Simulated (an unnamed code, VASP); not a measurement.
# ThSeO: VASP beside the unnamed code, part 3 of 3

One calculation is typed for both programs; each brings its own data sets. How far apart do they land? The cell is taken from a series of runs on this material, whose earlier steps may have relaxed, scaled, displaced or heated it; both programs get it as it stands.

VASP 6.6.1 and the unnamed code.

So far: The structure; the unnamed code: zone-centre phonons, LDA; VASP: zone-centre phonons, LDA.

## Step 3: VASP: zone-centre phonons, LDA (continued)

Level of this step: LDA; plane waves and PAW (Th, Se, O) (VASP).

Numbers of over 12 decimals in the logs are rounded to 6 here.

Parts of OUTCAR (step 3):

```text
NELECT = 47.94

 ion  position               nearest neighbor table
   1  0.000  0.500  0.185-   5 2.40   6 2.40   5 2.40   6 2.40   4 3.11   4 3.11   4 3.11   4 3.11
                             3 3.19
   2  0.500  0.000  0.815-   5 2.40   6 2.40   6 2.40   5 2.40   3 3.11   3 3.11   3 3.11   3 3.11
                             4 3.19
   3  0.000  0.500  0.638-   2 3.11   2 3.11   2 3.11   2 3.11   1 3.19
   4  0.500  0.000  0.362-   1 3.11   1 3.11   1 3.11   1 3.11   2 3.19
   5  0.000  0.000  0.000-   1 2.40   2 2.40   1 2.40   2 2.40
   6  0.500  0.500  0.000-   1 2.40   2 2.40   2 2.40   1 2.40

  LATTYP: Found a simple tetragonal cell.
 ALAT       =     4.0380000000
 C/A-ratio  =     1.7409608717

 Subroutine GETGRP returns: Found 16 space group operations
 (whereof  8 operations were pure point group operations)

The static configuration has the point symmetry D_2d.
 The point group associated with its full space group is D_4h.

 Found     60 irreducible k-points:

   k-points           NKPTS =     60   k-points in BZ     NKDIM =     60   number of bands    NBANDS=     29

   dimension x,y,z NGX =    32 NGY =   32 NGZ =   56
   dimension x,y,z NGXF=    64 NGYF=   64 NGZF=  112

   ENCUT  =  600.0 eV  44.10 Ry    6.64 a.u.   8.06  8.06 14.04*2*pi/ulx,y,z

 k-points in reciprocal lattice and weights: Automatic mesh
   0.00000000  0.00000000  0.00000000       0.003
   0.12500000  0.00000000  0.00000000       0.010
   0.25000000  0.00000000  0.00000000       0.010
   0.37500000  0.00000000  0.00000000       0.010
   0.50000000  0.00000000  0.00000000       0.005
   0.12500000  0.12500000  0.00000000       0.010
   0.25000000  0.12500000  0.00000000       0.021
   0.37500000  0.12500000  0.00000000       0.021
   0.50000000  0.12500000  0.00000000       0.010
[...]
0.50000000  0.37500000  0.50000000       0.010
   0.50000000  0.50000000  0.50000000       0.003

 average (electrostatic) potential at core
       1 -57.5980       2 -57.5980       3 -57.0543       4 -57.0543       5 -70.3656
       6 -70.3656

 Eigenvectors and eigenvalues of the dynamical matrix
 ----------------------------------------------------

   1 f  =   12.926966 THz    81.222521 2PiTHz  431.197162 cm-1    53.461610 meV
             X         Y         Z           dx          dy          dz
      0.000000  2.019000  1.302936     0.000000    0.000000   -0.101477
      2.019000  0.000000  5.727064     0.000000    0.000000   -0.101477
      0.000000  2.019000  4.488609     0.000000   -0.000000   -0.134804
      2.019000  0.000000  2.541391    -0.000000    0.000000   -0.134804
      0.000000  0.000000  0.000000     0.000000    0.000000    0.686681
      2.019000  2.019000  0.000000    -0.000000   -0.000000    0.686681

   2 f  =   12.216199 THz    76.756643 2PiTHz  407.488539 cm-1    50.522117 meV
             X         Y         Z           dx          dy          dz
      0.000000  2.019000  1.302936     0.000377    0.003942    0.000000
      2.019000  0.000000  5.727064    -0.000377   -0.003942    0.000000
      0.000000  2.019000  4.488609    -0.000677   -0.007075    0.000000
      2.019000  0.000000  2.541391     0.000677    0.007075   -0.000000
      0.000000  0.000000  0.000000    -0.067318    0.703848   -0.000000
      2.019000  2.019000  0.000000     0.067318   -0.703848   -0.000000

   3 f  =   12.216199 THz    76.756643 2PiTHz  407.488539 cm-1    50.522117 meV
             X         Y         Z           dx          dy          dz
      0.000000  2.019000  1.302936    -0.003942    0.000377    0.000000
      2.019000  0.000000  5.727064     0.003942   -0.000377   -0.000000
      0.000000  2.019000  4.488609     0.007075   -0.000677    0.000000
      2.019000  0.000000  2.541391    -0.007075    0.000677   -0.000000
      0.000000  0.000000  0.000000     0.703848    0.067318    0.000000
      2.019000  2.019000  0.000000    -0.703848   -0.067318   -0.000000

   4 f  =   10.079292 THz    63.330059 2PiTHz  336.208991 cm-1    41.684583 meV
             X         Y         Z           dx          dy          dz
      0.000000  2.019000  1.302936    -0.000000   -0.000000   -0.000000
      2.019000  0.000000  5.727064    -0.000000   -0.000000   -0.000000
      0.000000  2.019000  4.488609    -0.000000   -0.000000    0.000000
      2.019000  0.000000  2.541391    -0.000000   -0.000000    0.000000
      0.000000  0.000000  0.000000     0.000000    0.000000   -0.707107
      2.019000  2.019000  0.000000     0.000000    0.000000    0.707107

   5 f  =    8.410044 THz    52.841862 2PiTHz  280.528857 cm-1    34.781130 meV
             X         Y         Z           dx          dy          dz
      0.000000  2.019000  1.302936    -0.096653   -0.101611    0.000000
      2.019000  0.000000  5.727064    -0.096653   -0.101611    0.000000
      0.000000  2.019000  4.488609    -0.047556   -0.049995    0.000000
      2.019000  0.000000  2.541391    -0.047556   -0.049995   -0.000000
      0.000000  0.000000  0.000000     0.475291    0.499671   -0.000000
      2.019000  2.019000  0.000000     0.475291    0.499671   -0.000000

   6 f  =    8.410044 THz    52.841862 2PiTHz  280.528857 cm-1    34.781130 meV
             X         Y         Z           dx          dy          dz
      0.000000  2.019000  1.302936     0.101611   -0.096653   -0.000000
      2.019000  0.000000  5.727064     0.101611   -0.096653    0.000000
      0.000000  2.019000  4.488609     0.049995   -0.047556   -0.000000
      2.019000  0.000000  2.541391     0.049995   -0.047556    0.000000
      0.000000  0.000000  0.000000    -0.499671    0.475291    0.000000
      2.019000  2.019000  0.000000    -0.499671    0.475291    0.000000

   7 f  =    4.950505 THz    31.104938 2PiTHz  165.131058 cm-1    20.473633 meV
             X         Y         Z           dx          dy          dz
      0.000000  2.019000  1.302936    -0.000000    0.000000   -0.570350
      2.019000  0.000000  5.727064    -0.000000    0.000000    0.570350
      0.000000  2.019000  4.488609     0.000000   -0.000000   -0.417973
      2.019000  0.000000  2.541391    -0.000000   -0.000000    0.417973
      0.000000  0.000000  0.000000     0.000000   -0.000000   -0.000000
      2.019000  2.019000  0.000000     0.000000   -0.000000    0.000000

   8 f  =    4.164808 THz    26.168259 2PiTHz  138.923031 cm-1    17.224253 meV
             X         Y         Z           dx          dy          dz
      0.000000  2.019000  1.302936    -0.000393    0.252223   -0.000000
      2.019000  0.000000  5.727064     0.000393   -0.252223    0.000000
      0.000000  2.019000  4.488609    -0.001029    0.660572    0.000000
      2.019000  0.000000  2.541391     0.001029   -0.660572   -0.000000
      0.000000  0.000000  0.000000     0.000008    0.005228    0.000000
      2.019000  2.019000  0.000000    -0.000008   -0.005228    0.000000

   9 f  =    4.164808 THz    26.168259 2PiTHz  138.923031 cm-1    17.224253 meV
             X         Y         Z           dx          dy          dz
      0.000000  2.019000  1.302936     0.252223    0.000393   -0.000000
      2.019000  0.000000  5.727064    -0.252223   -0.000393    0.000000
      0.000000  2.019000  4.488609     0.660572    0.001029    0.000000
      2.019000  0.000000  2.541391    -0.660572   -0.001029   -0.000000
      0.000000  0.000000  0.000000    -0.005228    0.000008   -0.000000
      2.019000  2.019000  0.000000     0.005228   -0.000008   -0.000000

  10 f  =    4.081258 THz    25.643299 2PiTHz  136.136109 cm-1    16.878719 meV
             X         Y         Z           dx          dy          dz
      0.000000  2.019000  1.302936     0.000000    0.000000    0.417973
      2.019000  0.000000  5.727064    -0.000000   -0.000000   -0.417973
      0.000000  2.019000  4.488609     0.000000    0.000000   -0.570350
      2.019000  0.000000  2.541391    -0.000000   -0.000000    0.570350
      0.000000  0.000000  0.000000     0.000000    0.000000    0.000000
      2.019000  2.019000  0.000000    -0.000000   -0.000000    0.000000

  11 f  =    3.984346 THz    25.034383 2PiTHz  132.903469 cm-1    16.477923 meV
             X         Y         Z           dx          dy          dz
      0.000000  2.019000  1.302936     0.000000    0.000000    0.367241
      2.019000  0.000000  5.727064     0.000000    0.000000    0.367241
      0.000000  2.019000  4.488609    -0.000000    0.000000   -0.600897
      2.019000  0.000000  2.541391    -0.000000   -0.000000   -0.600897
      0.000000  0.000000  0.000000    -0.000000   -0.000000   -0.063693
      2.019000  2.019000  0.000000    -0.000000    0.000000   -0.063693

  12 f  =    3.556605 THz    22.346808 2PiTHz  118.635569 cm-1    14.708929 meV
             X         Y         Z           dx          dy          dz
      0.000000  2.019000  1.302936     0.252038    0.250435   -0.000000
      2.019000  0.000000  5.727064     0.252038    0.250435   -0.000000
      0.000000  2.019000  4.488609    -0.433602   -0.430843    0.000000
      2.019000  0.000000  2.541391    -0.433602   -0.430843   -0.000000
      0.000000  0.000000  0.000000     0.007869    0.007819    0.000000
      2.019000  2.019000  0.000000     0.007869    0.007819    0.000000

  13 f  =    3.556605 THz    22.346808 2PiTHz  118.635569 cm-1    14.708929 meV
             X         Y         Z           dx          dy          dz
      0.000000  2.019000  1.302936     0.250435   -0.252038   -0.000000
      2.019000  0.000000  5.727064     0.250435   -0.252038    0.000000
      0.000000  2.019000  4.488609    -0.430843    0.433602   -0.000000
      2.019000  0.000000  2.541391    -0.430843    0.433602    0.000000
      0.000000  0.000000  0.000000     0.007819   -0.007869   -0.000000
      2.019000  2.019000  0.000000     0.007819   -0.007869   -0.000000
    [... 43 further lines ...]
      0.000000  0.000000  0.000000     0.153349   -0.028084    0.000000
      2.019000  2.019000  0.000000     0.153349   -0.028084    0.000000

 ELASTIC MODULI CONTR FROM IONIC RELAXATION (kBar)
 Direction    XX          YY          ZZ          XY          YZ          ZX
 --------------------------------------------------------------------------------
 XX        -165.1809   -141.1229   -178.2812      0.0000      0.0000     -0.0000
 YY        -141.1229   -165.1809   -178.2812      0.0000      0.0000     -0.0000
 ZZ        -178.2812   -178.2812   -214.0365      0.0000      0.0000     -0.0000
 XY           0.0000      0.0000      0.0000      0.0000      0.0000      0.0000
 YZ           0.0000      0.0000      0.0000      0.0000   -160.6101     -0.0000
 ZX          -0.0000     -0.0000     -0.0000      0.0000     -0.0000   -180.0589
 --------------------------------------------------------------------------------
```

The cell is charged against a uniform background.

## Step 4: Side by side

Known differences besides the potentials themselves: the cutoff is 420 eV in the unnamed code and 600 eV in VASP; VASP's log shows a relativistic correction to its local exchange, the unnamed code's none. Total energies have different zeros and are not compared.

The two programs side by side:

```tsv
quantity	unnamed code	VASP	difference
optical mode 1 to 2 (cm⁻¹)	88.1	89.2	-1.27 %
optical mode 3 to 4 (cm⁻¹)	117.6	118.6	-0.84 %
optical mode 5 (cm⁻¹)	131.5	132.9	-1.06 %
optical mode 6 (cm⁻¹)	135.4	136.1	-0.50 %
optical mode 7 to 8 (cm⁻¹)	137.6	138.9	-0.96 %
optical mode 9 (cm⁻¹)	164.7	165.1	-0.26 %
optical mode 10 to 11 (cm⁻¹)	275.7	280.5	-1.71 %
optical mode 12 (cm⁻¹)	333.8	336.2	-0.72 %
optical mode 13 to 14 (cm⁻¹)	404.4	407.5	-0.76 %
optical mode 15 (cm⁻¹)	428.9	431.2	-0.53 %
```

Modes are paired by rising frequency, not by their patterns, so a pair may set unlike modes beside each other; they are those without the splitting of longitudinal modes. The cell carries a charge of +0.06 e against a uniform background, so its pressure also hangs on how the neutralising background is counted, and in a defect's cell a gap may be the spacing between its levels.

## Step 5: Outcome

```json
{
 "r.m.s. difference of the optical zone-centre modes, each program's sorted by frequency (zone-centre phonons, LDA)": "2.4 cm⁻¹",
 "difference in optical mode 10 to 11 (zone-centre phonons, LDA)": "-1.7 %"
}
```

The r.m.s. difference of the optical zone-centre modes, each program's sorted by frequency is 2.4 cm⁻¹ (zone-centre phonons, LDA). The data sets hold unlike numbers of valence electrons (67.94 in the unnamed code and 47.94 in VASP), so part of the differences may come from the potentials. Among the rows given in per cent, the largest difference of the zone-centre phonons, LDA pair is in optical mode 10 to 11, -1.7 %. How closely two codes agree says nothing of how well the functional describes the real material.

Run times and hardware (DFPT phonons, LDA, ThSeO, 6 atoms, charge +0.06, k-mesh 8×8×6), on shared hosts:

| program | cutoff | hardware | wall time |
| --- | --- | --- | --- |
| VASP | 600 eV | 2 MPI ranks of Intel Xeon Platinum 8488C (Sapphire Rapids) | not given |
| unnamed code | 420 eV | 4 threads of Intel Xeon Platinum 8223CL at 3.00GHz (Skylake/Cascade Lake) | 83 s |

[Lines on the potential files, build, host, timing and source positions are cut from VASP's logs without a mark.]

[Logs are printed without paths, hosts, clocks, repeated set-up lines and the standing remarks that a program may print on its own settings, such as how far it seeks lower states.]

[Hosts, paths, dates, database ids (printed as entryN), source tags and the programs' standing remarks are cut or masked in the printed files.]

[VASP runs that did not converge can be left out without a line of their own.]
